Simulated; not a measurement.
# MoP2: further runs on the relaxed cell, part 2 of 4

This session takes MoP2 and sets out to relax it again with other functionals.

DFT PBE, scalar-relativistic, plane waves, PAW. The steps go on from the part before. Steps at another level of theory say so in their titles or inputs.

## (3) The same system, input altered

File input.yaml:

```yaml
crystal:
  lattice:
    - [1.5545390337, -5.5431110984, 0.0]
    - [1.5545390337, 5.5431110984, 0.0]
    - [0.0, 0.0, 4.9320974244]
  atoms:
    - { symbol: Mo, position: [0.9067357932, 0.0932642068, 0.4979342312] }
    - { symbol: Mo, position: [0.0932642068, 0.9067357932, 0.9979342312] }
    - { symbol: P, position: [0.5698162228, 0.4301837772, 0.3797190465] }
    - { symbol: P, position: [0.4301837772, 0.5698162228, 0.8797190465] }
    - { symbol: P, position: [0.2969532825, 0.7030467175, 0.1973477324] }
    - { symbol: P, position: [0.7030467175, 0.2969532825, 0.6973477324] }
basis:
  ecutwfc: 420
kpoints:
  mp_grid: { grid: [12, 12, 8] }
hamiltonian:
  xc: lda
scf:
  occupations: { method: fixed }
  max_iter: 60
output:
  forces: true
  eigenvalues: true
  stress: true
```

Started as:

```console
> dft run input.yaml --threads 2 --pin off --max-ram 5120MiB --backend cpu --events-out ev --progress --plain --runs-dir out
```

Log (excerpt; [...] marks lines left out):

```text
Warning: RAYON_NUM_THREADS=2 ignored (pool sized by the plan → 2); use --threads N
[...]
Pseudopotentials: kind: paw
Pseudopotential: Mo, paw, valence charge 14, recommended cutoff 420 eV (normal), Mo.paw
Pseudopotential: P, paw, valence charge 5, recommended cutoff 420 eV (normal), P.paw
Functional definition: SPW92
[...]
Crystal: 6 atoms, lattice volume = 85.000 Å³
Basis set: ecut = 420 eV, 1651 PW (Γ)
[...]
  atom   3  P      0.00000000    -0.00779203     0.01029717
  atom   4  P      0.00000000     0.00779203     0.01029717
  atom   5  P      0.00000000     0.04522649     0.01554251
  atom   6  P      0.00000000    -0.04522649     0.01554251
[...]
--- Stress (GPa, compression-positive) ---
       -1.041896       0.000000       0.000000
        0.000000       0.900661       0.000000
        0.000000       0.000000      -0.132671
  P = ⅓ Tr σ = -0.0913 GPa (-0.913 kbar)
--- Band table (eV; the first three rows and the last of 215) ---
[...]
```

Wall time 24 s (2 threads of Arm Neoverse V2, shared host); peak memory 0.64 GiB.

## (4) Checking the result

This run ends as converged, with warnings (band overlap at count, metallic iterate). That alone doesn't make the input a sound one.

Look at the input: scf.occupations.method is fixed; scf.occupations.width is missing. The risk: fixed occupations where they can't hold. It still converged here, which does not make the setting sound.

The way back: set scf.occupations.method to gaussian and scf.occupations.width to 0.1.

| run | ending | energy change | pressure (GPa) | gap (eV) | force (eV/Å) | cycles | time |
| --- | --- | --- | --- | --- | --- | --- | --- |
| step 2 | converged | 0 | 0.0 | 0.00 | 0.00 | - | 2.3 min |
| altered | converged | +3.9 meV/atom (σ→0) | -0.1 | 0.00 | 0.15 | 6 | 24 s |

Changing the smearing moves the energy by +3.9 meV/atom (σ→0 values), and the largest force goes from 0.00 to 0.15 eV/Å.

(Continued in part 3 of 4.)
